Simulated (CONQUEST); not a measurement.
Cu2O (Cuprite):

```
Cu O
1.0
     4.26000    0.00000    0.00000
     0.00000    4.26000    0.00000
     0.00000    0.00000    4.26000
Cu O
4 2
Direct
  0.75000 0.25000 0.25000
  0.25000 0.75000 0.25000
  0.75000 0.75000 0.75000
  0.25000 0.25000 0.75000
  0.50000 0.50000 0.50000
  0.00000 0.00000 0.00000
```

| Item | Value |
| --- | --- |
| Program | CONQUEST 1.3 |
| Task | single point |
| Functional | PBE |
| Potentials or basis | PseudoDojo NC PBE, DZ, grid cutoff 150 Ha |
| k mesh | 5 × 5 × 5 |
| Occupations | fermi-dirac, width 0.05 eV |
| Spin | no spin polarisation |

On this cell: pressure 5.0 GPa; largest force zero by symmetry; band gap on the k mesh 0.51 eV, direct.

The same run follows on a disturbed copy (atoms moved at random, drawn with an rms of 0.05 Å):

```xyz
6
Lattice="4.2600 0.0000 0.0000 0.0000 4.2600 0.0000 0.0000 0.0000 4.2600" Properties=species:S:1:pos:R:3 pbc="T T T"
Cu    3.1569    1.0158    1.0686
Cu    1.0081    3.1773    1.0654
Cu    3.2195    3.2143    3.2189
Cu    1.0591    1.0856    3.1725
O     2.1498    2.1641    2.1438
O     4.2586    0.0107    0.0054
```

Question: What does the disturbed cell give?

Answer: The energy moves by +6.8 meV/atom; pressure 5.3 GPa; largest force 0.695 eV/Å; band gap on the k mesh 0.51 eV, direct.

Forces in eV/Å, atoms in the order of the input:
```
Cu  -0.191  0.497  0.294
Cu   0.550 -0.246  0.346
Cu  -0.372 -0.319 -0.376
Cu  -0.095 -0.117  0.240
O   -0.150 -0.147 -0.334
O    0.275  0.351 -0.158
```

Stress tensor (GPa, compression positive):
```
5.27 0.31 0.88
0.31 5.30 0.75
0.88 0.75 5.31
```

Caveats: the atomic basis is small; an odd mesh through Γ misses points on the zone boundary, where band edges often lie; the basis of atomic orbitals isn't converged, which shifts pressures, moduli and gaps.

Cost: of two timed runs behind this (PBE single point), the shorter took 88 s of wall time and the longer 2.3 min, on one thread of Intel Xeon Platinum 8259CL (Skylake/Cascade Lake). Launch command: `Conquest`. The hosts were shared with other jobs.
